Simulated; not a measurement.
SrIr₂: pressure against volume

SrIr₂, Fd-3m, a = 7.639 Å. The structure is a COD entry; whether it is the stable form wasn't checked. The program: PBEsol, PAW, 420 eV, Γ-centred 8×8×8 mesh on 6 atoms, Gaussian smearing 0.10 eV; no spin polarisation. Symmetry fixes shape and atoms, so the cell is only scaled; pressure is positive in compression.

```
V (Å³/atom) P (GPa)
     16.348        ?
     16.905    19.70
     17.462    11.97
     18.020     5.47
     18.577     0.00
     19.134    -4.60
     19.692    -8.46
     20.435   -12.65
```

Q: Take V0 = 18.577 Å³/atom, fit the third-order Birch–Murnaghan form to the other rows, and predict the missing pressure.

A: With the Eulerian strain f = ½[(V0/V)^(2/3) − 1] and y = P/[3f(1 + 2f)^(5/2)], the form is the line y = B0 + 1.5 B0 (B0′ − 4) f. Rows (f, y): 0.03245, 172.9; 0.02106, 170.9; 0.01025, 169.1; -0.00975, 165.2; -0.01906, 163.1; -0.03079, 160.5. Means f = 0.0006933, y = 166.95; Σ(Δf)² = 0.003005, ΣΔfΔy = 0.5873; the slope is their ratio. y = 166.8 + 195.4 f GPa, so B0 = 166.8 GPa and B0′ = 4 + 2 × (195.4)/(3 × 166.8) = 4.78. At V = 16.348, f = 0.04447, y = 175.49 and P = 28.97 GPa. The run gave 28.90 GPa, so the fit is 0.07 GPa too high, a small miss on the scale of the series.

Spin–orbit coupling is left out, which can shift energies with elements as heavy as these.

Wall-clock times with 6 atoms in the input, where recorded: PBEsol single point (7 runs), 7.6 to 8.8 s each; PBEsol cell relaxation, 38 s. They ran on one thread of Arm Neoverse V2. Each time covers all that its run computed. The hosts were shared, so the times are rough. The program was a development build.
